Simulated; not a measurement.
Crystal: La.

```
La
1.0
     3.75000    0.00000    0.00000
    -1.87500    3.24760    0.00000
     0.00000    0.00000    6.07000
La
2
Direct
  0.66667 0.33333 0.75000
  0.33333 0.66667 0.25000
```

This isn't the form of La at room conditions, which is double hcp.

```yaml
Program: an electronic-structure code
Task: relaxation of cell and atoms
Functional: PBEsol
Dispersion: D3(BJ)
Potentials_or_basis: built-in PAW
Cutoff: "420 eV (not typed: the program's choice for these potentials)"
k_mesh: 8 × 8 × 5
Occupations: fermi-dirac, width 0.05 eV
Spin: no spin polarisation
```

At the start: volume 36.96 Å³/atom.

Q: Where does the relaxation end?

A: It ends after 6 steps and the volume is 30.87 Å³/atom (-16.5 %); space group P6_3/mmc (No. 194, to 0.05 Å).

The path:
| step | energy change (eV) | largest force (eV/Å) | volume (Å³) |
| --- | --- | --- | --- |
| 1 | 0.0000 | 0.0000 | 73.92 |
| 2 | -0.1222 | 0.0000 | 66.88 |
| 3 | -0.1529 | 0.0000 | 61.39 |
| 4 | -0.1538 | 0.0000 | 61.75 |
| 5 | -0.1539 | 0.0000 | 61.74 |
| 6 | -0.1536 | 0.0000 | 61.74 |

Final structure:
```
CELL_PARAMETERS angstrom
3.50994 0.00000 0.00000
-1.75497 3.03970 0.00000
0.00000 0.00000 5.78700
ATOMIC_POSITIONS crystal
La 0.66667 0.33333 0.75000
La 0.33333 0.66667 0.25000
```

Caveat: the volume moved by over 15 %; the plane-wave basis is chosen anew once the cell has moved, so the energies of steps on either side of that aren't comparable; pairwise dispersion overbinds metals, which lowers pressure and volume; the PAW data sets come from PBE, with cores solved anew for the run's functional, which leaves a small shift of forces and pressure.

The PBEsol+D3(BJ) cell relaxation behind this (2 atoms in its input) took 7 s of wall time on 2 threads of Arm Neoverse V2, with a peak memory of 0.36 GiB. The command was `dft run input.yaml --threads 2 --pin off --max-ram 5632MiB --backend cpu --events-out ev --progress --plain --runs-dir out`. The host was shared, and the program was a development build.
